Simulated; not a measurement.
## How the vibrations of GaAs change with volume

These are results of DFT PBE, scalar-relativistic, plane waves, PAW, not measurements. Plane waves to 420 eV; Γ-centred k mesh 12×12×12; Gaussian smearing of 0.02 eV. No spin polarisation. Phonons by linear response, acoustic sum rule imposed.

Relaxed structure:
```
Ga As
1.0
     0.00000    2.87269    2.87269
     2.87269    0.00000    2.87269
     2.87269    2.87269    0.00000
Ga As
1 1
Direct
  0.00000 0.00000 0.00000
  0.25000 0.25000 0.25000
```

Cells at 0.98 and 1.02 times the equilibrium volume were relaxed in shape and atoms as far as symmetry leaves them free; γ = −d ln ν / d ln V, modes matched by rank.

Problem. Give the optical frequencies at Γ (cm⁻¹) at the three volumes and the mode Grüneisen parameters.

Solution.
| 0.98 V | V | 1.02 V | γ | degeneracy |
| --- | --- | --- | --- | --- |
| 258 | 252 | 241 | 1.70 | 3 |

Problem. What pressures hold the two strained cells, and what bulk modulus follows?

Solution. 1.29 GPa at 0.98 V and -1.14 GPa at 1.02 V, so B = −dP/d ln V ≈ 61 GPa.

Cost: 6 of the runs behind this needed 5.7 s to 2.9 min of wall time each (median 24 s), on one thread of Intel Xeon Platinum 8488C (Sapphire Rapids) or Intel Xeon at 2.7 GHz. The hosts were shared with other jobs. The program was a development build.
